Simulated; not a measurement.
# LaPd3S4: properties at the relaxed cell

One table from this session's results is given with a row withheld; the runs are named, their logs left out.

Method: DFT PBE, scalar-relativistic, plane waves, PAW.

## The structure to begin with

Symmetry: Pm-3n, No. 223, cubic system. The conventional cell has a = 6.789 Å, b = 6.789 Å, c = 6.789 Å, α = 90.00°, β = 90.00°, γ = 90.00°. La (site symmetry m-3) has 8 S at 2.94 Å as nearest neighbours. Pd (site symmetry -4m2) is surrounded by 4 S at 2.40 Å. S (site symmetry 32) is surrounded by 3 Pd at 2.40 Å and 2 La at 2.94 Å.

Structure file:

```cif
data_structure
_symmetry_space_group_name_H-M 'Pm-3n'
_symmetry_Int_Tables_number 223
_cell_length_a 6.7889
_cell_length_b 6.7889
_cell_length_c 6.7889
_cell_angle_alpha 90.000
_cell_angle_beta 90.000
_cell_angle_gamma 90.000
_cell_volume 312.90
loop_
_atom_site_label
_atom_site_type_symbol
_atom_site_symmetry_multiplicity
_atom_site_Wyckoff_symbol
_atom_site_fract_x
_atom_site_fract_y
_atom_site_fract_z
_atom_site_occupancy
La1 La 2 a 0.50000 0.50000 0.50000 1
Pd1 Pd 6 c 0.75000 0.00000 0.50000 1
S1 S 8 e 0.75000 0.25000 0.25000 1
```

It goes back to an entry of the Materials Project.

This cell was relaxed beforehand with the same method: volume 19.56 Å³/atom, gap on the mesh none (metal).

The first run:

input.yaml reads:

```yaml
crystal:
  lattice:
    - [6.7889414221, 0.0, 0.0]
    - [0.0, 6.7889414221, 0.0]
    - [0.0, 0.0, 6.7889414221]
  atoms:
    - { symbol: La, position: [0.5, 0.5, 0.5] }
    - { symbol: La, position: [0.0, 0.0, 0.0] }
    - { symbol: Pd, position: [0.75, 0.0, 0.5] }
    - { symbol: Pd, position: [0.5, 0.75, 0.0] }
    - { symbol: Pd, position: [0.0, 0.5, 0.75] }
    - { symbol: Pd, position: [0.0, 0.5, 0.25] }
    - { symbol: Pd, position: [0.25, 0.0, 0.5] }
    - { symbol: Pd, position: [0.5, 0.25, 0.0] }
    - { symbol: S, position: [0.75, 0.25, 0.25] }
    - { symbol: S, position: [0.25, 0.25, 0.75] }
    - { symbol: S, position: [0.25, 0.75, 0.25] }
    - { symbol: S, position: [0.75, 0.75, 0.75] }
    - { symbol: S, position: [0.25, 0.75, 0.75] }
    - { symbol: S, position: [0.75, 0.75, 0.25] }
    - { symbol: S, position: [0.25, 0.25, 0.25] }
    - { symbol: S, position: [0.75, 0.25, 0.75] }
basis:
  ecutwfc: 420
kpoints:
  mp_grid: { grid: [6, 6, 6] }
hamiltonian:
  xc: pbesol
scf:
  occupations: { method: gaussian, width: 0.1 }
output:
  forces: true
  stress: true
  eigenvalues: true
relax:
  adjacent_minimum: "off"
  f_tol: 0.005
  max_steps: 50
  cell: { stress_tol: 0.05 }
```

Launch:

```console
> dft run input.yaml --threads 4 --pin off --max-ram 10240MiB --backend cpu --events-out ev --progress --plain --runs-dir out
```

Steps of the session up to this table: The cell under PBEsol; The cell under PBE+D3(BJ); Relaxing with LDA; Relaxing with r2SCAN.

One table of the session follows, with a row left open; its other results are not shown here.

It belongs to the step «Relaxed cells side by side». 

| functional | a (Å) | b (Å) | c (Å) | volume (Å³/atom) |
| --- | --- | --- | --- | --- |
| PBE | 6.789 | 6.789 | 6.789 | 19.56 |
| PBEsol | ? | ? | ? | ? |
| PBE+D3(BJ) | 6.709 | 6.709 | 6.709 | 18.87 |
| LDA | 6.628 | 6.628 | 6.628 | 18.19 |
| r2SCAN | 6.767 | 6.767 | 6.767 | 19.37 |

Q: Estimate the row for PBEsol from the others.

**Answer.** a (Å): 6.681; b (Å): 6.681; c (Å): 6.681; volume (Å³/atom): 18.64. In the column «a (Å)» it lies between LDA (6.628) and PBE+D3(BJ) (6.709).

Wall-clock times with 16 atoms in the input, where recorded: PBE cell relaxation, 46 s; PBE+D3(BJ) cell relaxation, 48 s; LDA cell relaxation, 58 s; PBEsol cell relaxation, 59 s; r2SCAN cell relaxation, 1.7 min. They ran on 4 threads of Arm Neoverse V1. This isn't a like-for-like benchmark. The hosts were shared, so the times are rough. The program was a development build.
